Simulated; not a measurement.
Runs of the program on CdI2. The structure is trigonal, space group P-3m1 (No. 164). Conventional cell: a = 4.244 Å, b = 4.244 Å, c = 6.859 Å, α = 90.00°, β = 90.00°, γ = 120.00°. I (site symmetry 3m) has 3 Cd at 2.99 Å as nearest neighbours. Cd (site symmetry -3m) has 6 I at 2.99 Å as nearest neighbours.

```csv
task,level,spin,k mesh,smearing,points for each segment of the path,gap on the mesh (eV),pressure (GPa),largest force (eV/Å)
single point,LDA,"non-collinear, antiferromagnetic start",5 × 5 × 3,gaussian 0.05 eV,-,(a),(c),0.23
single point,PBEsol,off,7 × 7 × 4,gaussian 0.05 eV,-,2.34,-0.4,0.10
band structure,PBE+D4,off,7 × 7 × 4,fermi-dirac 0.1 eV,14,2.42,0.2,0.12
single point,PBE,off,7 × 7 × 4,gaussian 0.05 eV,-,2.42,(b),0.12
```

Alike in all rows: potentials or basis built-in PAW; cell as given; cutoff (eV) 420.

Problem. Fill in the values left out.

Solution. (a) 2.24; (b) 1.9; (c) -1.8.

Caveats: spin-orbit coupling is left out, which moves the levels of the heavy elements; odd divisions of the mesh miss points on the zone boundary, where band edges often lie, so the gap on the mesh can be too wide (some runs); the PAW data sets come from PBE, with cores solved anew for the run's functional, which leaves a small shift of forces and pressure (some runs); this functional lacks dispersion, which binds the layers, so the pressure and a relaxed spacing across them are unreliable (some runs); the starting moments weren't kept (some runs).

A k mesh can miss the band edges, and the runs leave out spin-orbit coupling on Cd, I.

Wall times with 3 atoms in the input: PBEsol single point, 1.4 s; PBE single point, 1.5 s; PBE+D4 band structure, 3.8 s; LDA single point, 7.1 s. They ran on 2 threads of Intel Xeon 6975P-C (Granite Rapids). Launch command: `dft run input.yaml --threads 2 --pin off --max-ram 5632MiB --backend cpu --events-out ev --progress --plain --runs-dir out`. This isn't a like-for-like benchmark. The hosts were shared with other jobs. The program was a development build.
